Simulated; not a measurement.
The system is RuPbO3.

```
Pb Ru O
1.0
     4.00014    0.00000    0.00000
     0.00000    4.00014    0.00000
     0.00000    0.00000    4.00014
Pb Ru O
1 1 3
Direct
  0.50000 0.50000 0.50000
  0.00000 0.00000 0.00000
  0.50000 0.00000 0.00000
  0.00000 0.50000 0.00000
  0.00000 0.00000 0.50000
```

The cell comes from a database or a generator and needn't be the stable form of this composition.

Base run:

```yaml
Program: an electronic-structure code
Functional: r2SCAN
Potentials_or_basis: built-in PAW
Cutoff: "500 eV (not typed: the program's choice for these potentials)"
k_mesh: 5 × 5 × 5
Occupations: fermi-dirac, width 0.05 eV
Spin: no spin polarisation
```

Its results: band gap on the k mesh none (metal or under the smearing width); pressure -7.4 GPa.

Q: After a change of settings the same cell gave: band gap on the k mesh none (metal or under the smearing width); pressure 1.8 GPa. Which change was it?
A. functional from r2SCAN to RPBE; cutoff from 500 eV (not typed: the program's choice for these potentials) to 420 eV (not typed: the program's choice for these potentials)
B. functional from r2SCAN to PBE; cutoff from 500 eV (not typed: the program's choice for these potentials) to 420 eV (not typed: the program's choice for these potentials)
C. functional from r2SCAN to revPBE; cutoff from 500 eV (not typed: the program's choice for these potentials) to 420 eV (not typed: the program's choice for these potentials)
D. functional from r2SCAN to PBEsol; cutoff from 500 eV (not typed: the program's choice for these potentials) to 420 eV (not typed: the program's choice for these potentials)

A: A.

Caveats: spin-orbit coupling is left out, which moves the levels of the heavy elements; the PAW data sets come from PBE, with cores solved anew for the run's functional, which leaves a small shift of forces and pressure.

Time and hardware: 6 timed runs behind this (inputs of 5 atoms) needed 4 to 7 s of wall time each (median 4.8 s), on 2 threads of Arm Neoverse V1. Of these: PBEsol band structure, 4 s; revPBE band structure, 4 s; RPBE band structure, 4 s; PBE band structure, 5.6 s; r2SCAN band structure, 7 s. Launch command: `dft run input.yaml --threads 2 --pin off --max-ram 5632MiB --backend cpu --events-out ev --progress --plain --runs-dir out`. Each time covers all that its run computed. The hosts were shared, and the program was a development build.
